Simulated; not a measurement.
# K2AlH2OF5: do the settings matter for the field gradients?

This input was run with an electronic-structure code:

```yaml
crystal:
  lattice:
    - [4.6, -4.0595, 0.0]
    - [4.6, 4.0595, 0.0]
    - [0.0, 0.0, 7.486]
  atoms:
    - { symbol: K, position: [0.0792919155, 0.4996162465, 0.25] }
    - { symbol: K, position: [0.9207080845, 0.5003837535, 0.75] }
    - { symbol: K, position: [0.4996162465, 0.0792919155, 0.75] }
    - { symbol: K, position: [0.5003837535, 0.9207080845, 0.25] }
    - { symbol: Al, position: [0.0, 0.0, 0.0] }
    - { symbol: Al, position: [0.0, 0.0, 0.5] }
    - { symbol: H, position: [0.6153186989, 0.3846813011, 0.1468098492] }
    - { symbol: H, position: [0.3846813011, 0.6153186989, 0.6468098492] }
    - { symbol: H, position: [0.3846813011, 0.6153186989, 0.8531901508] }
    - { symbol: H, position: [0.6153186989, 0.3846813011, 0.3531901508] }
    - { symbol: O, position: [0.5402630199, 0.4597369801, 0.25] }
    - { symbol: O, position: [0.4597369801, 0.5402630199, 0.75] }
    - { symbol: F, position: [0.1953366091, 0.1953366091, 0.0] }
    - { symbol: F, position: [0.8046633909, 0.8046633909, 0.5] }
    - { symbol: F, position: [0.8046633909, 0.8046633909, 0.0] }
    - { symbol: F, position: [0.1953366091, 0.1953366091, 0.5] }
    - { symbol: F, position: [0.7767487822, 0.2232512178, -0.0033675834] }
    - { symbol: F, position: [0.2232512178, 0.7767487822, 0.4966324166] }
    - { symbol: F, position: [0.2232512178, 0.7767487822, 1.0033675834] }
    - { symbol: F, position: [0.7767487822, 0.2232512178, 0.5033675834] }
    - { symbol: F, position: [-0.0014612976, 1.0014612976, 0.25] }
    - { symbol: F, position: [1.0014612976, -0.0014612976, 0.75] }
kpoints:
  mp_grid: { grid: [4, 4, 3] }
scf:
  occupations: { method: fermi_dirac, width: 0.02 }
  mixing: { preconditioner: kerker }
hamiltonian:
  xc: pbe
  pseudopotentials: { kind: paw }
output:
  forces: true
  stress: true
  populations: true
  efg:
    quadrupole_moments_barn: { K: 0.0603, Al: 0.1466, H: 0.00285783, O: -0.02558 }
    contact_densities: true
accuracy: medium
basis:
  ecutwfc: "600 eV"
```

```sh
dft run input.yaml --threads 1 --pin off --max-ram 2560MiB --backend cpu --events-out ev --progress --plain --runs-dir out
```

It converged. Of its output the block on the nuclei alone is shown, without the SCF iterations, energies, forces and stress (one atom of each set):

```
--- PAW observables at the nuclei: V_zz in 10²¹ V/m², potentials from the cell's mean, atoms counted from 1 ---
  atom   1  K  V_zz =    +0.594213   η = 0.5625   by run symmetry: allowed   C_q = +0.8664 MHz
            electrostatic potential = -2063.936170 V   contact ρ = 34766.472644 e/Å³
  atom   5  Al V_zz =    +2.481305   η = 0.3550   by run symmetry: allowed   C_q = +8.7957 MHz
            electrostatic potential = -1224.290236 V   contact ρ = 10077.315063 e/Å³
  atom   7  H  V_zz =    +3.452285   η = 0.1157   by run symmetry: allowed   C_q = +0.2386 MHz
            electrostatic potential = -36.563925 V   contact ρ = 2.923878 e/Å³
  atom  11  O  V_zz =   -13.279094   η = 0.8473   by run symmetry: allowed   C_q = +8.2134 MHz
            electrostatic potential = -618.335650 V   contact ρ = 2154.885951 e/Å³
  atom  13  F  V_zz =    +5.995213   η = 0.0594   by run symmetry: allowed
            electrostatic potential = -735.483165 V   contact ρ = 3126.415970 e/Å³
  atom  17  F  V_zz =    +6.760488   η = 0.1869   by run symmetry: allowed
            electrostatic potential = -735.246392 V   contact ρ = 3126.456925 e/Å³
  atom  21  F  V_zz =   +10.987802   η = 0.0220   by run symmetry: allowed
            electrostatic potential = -734.342264 V   contact ρ = 3125.610202 e/Å³
```

Question: Can these gradients be trusted, and how do they compare with a run on standard settings?

Answer: They agree with the standard run. Against the standard input the change is `scf.mixing.preconditioner`: not typed → kerker; `accuracy`: not typed → medium; `basis.ecutwfc`: not typed → 600 eV. A site carries the number of its first atom; V_zz in 10²¹ V/m².

```tsv
site	V_zz standard	η standard	V_zz here	η here
K	0.60	0.56	0.59	0.56
Al	2.48	0.36	2.48	0.35
H	3.50	0.11	3.45	0.12
O	-13.27	0.85	-13.28	0.85
F13	5.98	0.06	6.00	0.06
F17	6.74	0.19	6.76	0.19
F21	10.95	0.02	10.99	0.02
```

The largest change of V_zz is on H, from 3.50 to 3.45. In per cent, |V_zz| changes by 0 on K, 0 on Al, -1 on H, 0 on O, 0 on F (all sites that start above 0.5).

On the reference run: The lattice is static: at room temperature water may turn and average the couplings of its hydrogen. The entry's hydrogen positions were far off; the other atoms hardly move on relaxation.

Of two timed runs behind this (inputs of 22 atoms), the shorter took 31 s of wall time and the longer 86 s, on one thread of Intel Xeon 6975P-C (Granite Rapids). The hosts were shared, so the times are rough. The program was a development build.
